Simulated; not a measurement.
B$_{6}$P: experiment and calculation

**Measured values to compare with.**

“Mechanical properties of boron phosphides”, 2019, arxiv:1901.06272 reports, for a ceramic of B6P: lattice constant a 5.992 ± 0.004 Å.

From “Thermoelastic equation of state of boron subphosphide B12P2”, 2016, arxiv:1612.05384, for a powder of B6P: lattice constant c 11.861 ± 0.008 Å.

How close the calculation comes is told below.

These are results of DFT PBEsol, scalar-relativistic, plane waves, PAW, not measurements.

Settings: cutoff 420 eV, Γ-centred mesh 6×6×6 on the computed 14-atom cell, Gaussian smearing of 0.02 eV; no spin polarisation.

Relaxed structure, symmetry kept:

```cif
data_structure
_symmetry_space_group_name_H-M 'R-3m:H'
_symmetry_Int_Tables_number 166
_cell_length_a 5.9697
_cell_length_b 5.9697
_cell_length_c 11.7886
_cell_angle_alpha 90.000
_cell_angle_beta 90.000
_cell_angle_gamma 120.000
_cell_volume 363.83
loop_
_atom_site_label
_atom_site_type_symbol
_atom_site_symmetry_multiplicity
_atom_site_Wyckoff_symbol
_atom_site_fract_x
_atom_site_fract_y
_atom_site_fract_z
_atom_site_occupancy
B1 B 18 h 0.15543 0.84457 0.02840 1
B2 B 18 h 0.22900 0.77100 0.78424 1
P1 P 6 c 0.33333 0.66667 0.07171 1
```

| Item | Value |
| --- | --- |
| Space group | R-3m (No. 166) |
| Volume per atom | 8.66 Å³ |
| Formation energy from the elements' standard states (uncorrected) | -0.291 eV/atom |
| Kohn–Sham band gap | 2.39 eV, indirect from (-0.010, -0.010, 0.245) to L |
| Löwdin character of the top 1 eV of the valence band | B 2p 83 %, P 3p 10 % |
| Löwdin character of the lowest 1 eV of the conduction band | B 2p 50 %, P 3p 32 %, unprojected 7 % |
| Electron masses at the edge by Cartesian direction of the standard setting (m_e; degenerate bands sorted by energy; no spin-orbit coupling) | x: 0.55; y: 0.44; z: 0.25 |
| Hole masses at the edge by Cartesian direction of the standard setting (m_e; degenerate bands sorted by energy; no spin-orbit coupling) | x: 0.75; y: 1.9; z: 0.42 |
| Bulk modulus | 204 GPa |
| Its pressure derivative | 3.6 |
| Electronic dielectric constant xx, yy, zz of the standard setting (independent particles) | 8.1, 8.1, 8.4 |

Against the measured lattice constant a of B6P, 5.992 Å (ceramic; the paper above), the calculated 5.970 Å is off by -0.4 %. A measured lattice constant c of B6P is 11.861 Å (powder; the paper above); the calculated 11.789 Å misses it by -0.6 %. The calculation is for 0 K without zero-point motion.

Cost: 12 runs of about 9.8 core-minutes in all, on Oxide Virtual Turin-like Processor (Zen 5) (shared hosts).